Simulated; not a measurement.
Rough cost of magnetic runs on GdFeC2 (Amm2), 2 threads of Arm Neoverse V2, on a shared host.

```
Gd Fe C
1.0
     3.69569    0.00000    0.00000
     0.00000    2.27622    2.99267
     0.00000   -2.27622    2.99267
Gd Fe C
1 1 2
Direct
  0.00000 0.99370 0.99370
  0.50000 0.39068 0.39068
  0.50000 0.54620 0.85441
  0.50000 0.85441 0.54620
```

```json
{"run": "PAW: volume scaled by 0.8, no spin polarisation", "functional, mesh": "PBEsol, 9×9×9", "k points solved": "125", "bands": "28", "iterations": "17", "wall time (s)": "12", "peak memory (GiB)": "0.46"}
{"run": "PAW: volume scaled by 1.25, no spin polarisation", "functional, mesh": "PBEsol, 9×9×9", "k points solved": "125", "bands": "28", "iterations": "19", "wall time (s)": "16", "peak memory (GiB)": "0.52"}
{"run": "PAW: volume scaled by 0.74, no spin polarisation", "functional, mesh": "PBEsol, 9×9×9", "k points solved": "125", "bands": "28", "iterations": "17", "wall time (s)": "10", "peak memory (GiB)": "0.44"}
{"run": "LAPW: volume scaled by 1.04", "functional, mesh": "PBEsol, 9×9×9", "k points solved": "125", "bands": "45", "iterations": "15", "wall time (s)": "410", "peak memory (GiB)": "1.7"}
{"run": "PAW: volume scaled by 1.25", "functional, mesh": "PBEsol, 9×9×9", "k points solved": "125", "bands": "32", "iterations": "16", "wall time (s)": "55", "peak memory (GiB)": "0.73"}
{"run": "LAPW: volume scaled by 0.96", "functional, mesh": "PBEsol, 9×9×9", "k points solved": "125", "bands": "45", "iterations": "15", "wall time (s)": "410", "peak memory (GiB)": "1.7"}
{"run": "LAPW: volume scaled by 1.25", "functional, mesh": "PBEsol, 9×9×9", "k points solved": "125", "bands": "45", "iterations": "15", "wall time (s)": "420", "peak memory (GiB)": "1.7"}
{"run": "PAW: volume scaled by 0.86, no spin polarisation", "functional, mesh": "PBEsol, 9×9×9", "k points solved": "125", "bands": "28", "iterations": "18", "wall time (s)": "11", "peak memory (GiB)": "0.46"}
{"run": "PAW: volume scaled by 1.04, no spin polarisation", "functional, mesh": "PBEsol, 9×9×9", "k points solved": "125", "bands": "28", "iterations": "17", "wall time (s)": "16", "peak memory (GiB)": "0.49"}
```

Runs with the default search for lower states can spend part of their time in further cycles.
